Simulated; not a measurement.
Runs of the program on TaW. Symmetry: Cmmm, No. 65, orthorhombic system. Conventional cell: a = 3.228 Å, b = 4.614 Å, c = 4.521 Å, α = 90.00°, β = 90.00°, γ = 90.00°. W (site symmetry mmm) is surrounded by 4 Ta at 2.78 Å and 4 W at 2.82 Å. Ta (site symmetry mmm) is surrounded by 4 W at 2.78 Å and 4 Ta at 2.82 Å. The cell comes from a database or a generator and needn't be the stable form of this composition.

```csv
task,level,potentials or basis,spin,k mesh,cutoff (eV),basis error allowed,pressure (GPa),V0 of scaled cells (Å³/atom),B0 (GPa)
band structure,PBEsol,"all-electron LAPW, scalar-relativistic",off,10 × 10 × 6,279,0.001 eV/atom,-5.0,-,-
band structure,LDA,"all-electron LAPW, scalar-relativistic",off,10 × 10 × 6,279,0.001 eV/atom,(c),-,-
band structure,PBEsol,"all-electron LAPW, inner shells corrected to Dirac's equation",off,10 × 10 × 6,280,0.001 eV/atom,(a),-,-
band structure,PBEsol,"all-electron LAPW, scalar-relativistic",off,8 × 8 × 4,279,0.001 eV/atom,-5.0,-,-
equation of state,PBEsol,"all-electron LAPW, scalar-relativistic",off,10 × 10 × 6,-,0.0005 eV/atom,-,16.51,262
equation of state,LDA,"all-electron LAPW, scalar-relativistic",off,10 × 10 × 6,-,0.001 eV/atom,-,16.15,274
band structure,PBEsol,"all-electron LAPW, relativistic spinors","SOC, no magnetisation",8 × 8 × 4,280,0.001 eV/atom,(b),-,-
band structure,PBEsol,"all-electron LAPW, non-relativistic",off,10 × 10 × 6,274,0.001 eV/atom,7.2,-,-
```

Alike in all rows: cell as given; smearing fermi-dirac 0.05 eV.

Problem. Estimate the missing entries.

Solution. (a) -4.9; (b) -4.7; (c) -10.4.

Caveats: the k mesh is thin for a metal, which can move the energy by tens of meV per atom (some runs); the cell was scaled at fixed shape and fractional positions, which overstates the stiffness of a crystal with free parameters, most of all of layers and chains (some runs); relativity is left out, which matters for the heavier elements (some runs).

Not every run made on this cell is shown here.

Wall times with 2 atoms in the input: LDA band structure, 81 s; PBEsol band structure (4 runs), 82 s to 2.9 min each; LDA equation of state, 6.4 min; PBEsol equation of state, 11 min; PBEsol band structure with spin-orbit coupling, 14 min. They ran on one thread of various Arm Neoverse and Intel Xeon processors. Launch command of the longest: `dft run input.yaml --threads 1 --pin off --max-ram 3072MiB --backend cpu --events-out ev --progress --plain --runs-dir out`. This isn't a like-for-like benchmark. The hosts were shared, and the program was a development build.
